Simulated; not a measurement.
Rough cost of magnetic runs on AlFe3 (Fm-3m), 2 threads of AMD EPYC 7R43 64-Core Processor (Zen 3), on a shared host.

```
Al Fe
1.0
     0.00000    2.88714    2.88714
     2.88714    0.00000    2.88714
     2.88714    2.88714    0.00000
Al Fe
1 3
Cartesian
  0.0000 0.0000 0.0000
  2.8871 2.8871 2.8871
  1.4436 1.4436 1.4436
  4.3307 4.3307 4.3307
```

```csv
run,"functional, mesh",k points solved,bands,iterations,wall time (s),peak memory (GiB)
LAPW: start Fe2↑ Fe3↓ Fe4↓,"PBE, 9×9×9",35,41,52,240,1.1
PAW: start Fe2↑ Fe3↑ Fe4↓,"PBE, 9×9×9",35,36,47,54,0.67
PAW: start Fe2↑ Fe3↓ Fe4↓,"PBE, 9×9×9",35,36,75,59,0.63
LAPW: parallel moments,"PBE, 9×9×9",35,41,21,46,0.71
PAW: no spin polarisation,"PBE, 9×9×9",35,31,7,1.3,0.4
LAPW: start Fe2↑ Fe3↑ Fe4↓,"PBE, 9×9×9",35,41,78,470,1
PAW: parallel moments,"PBE, 9×9×9",35,36,12,4.7,0.44
```

Question: Roughly how much dearer is an iteration by LAPW than by PAW among the runs with the first row's mesh and spin treatment (collinear)?

Answer: About 6 times (medians of wall time over iterations; times from a shared host are rough).
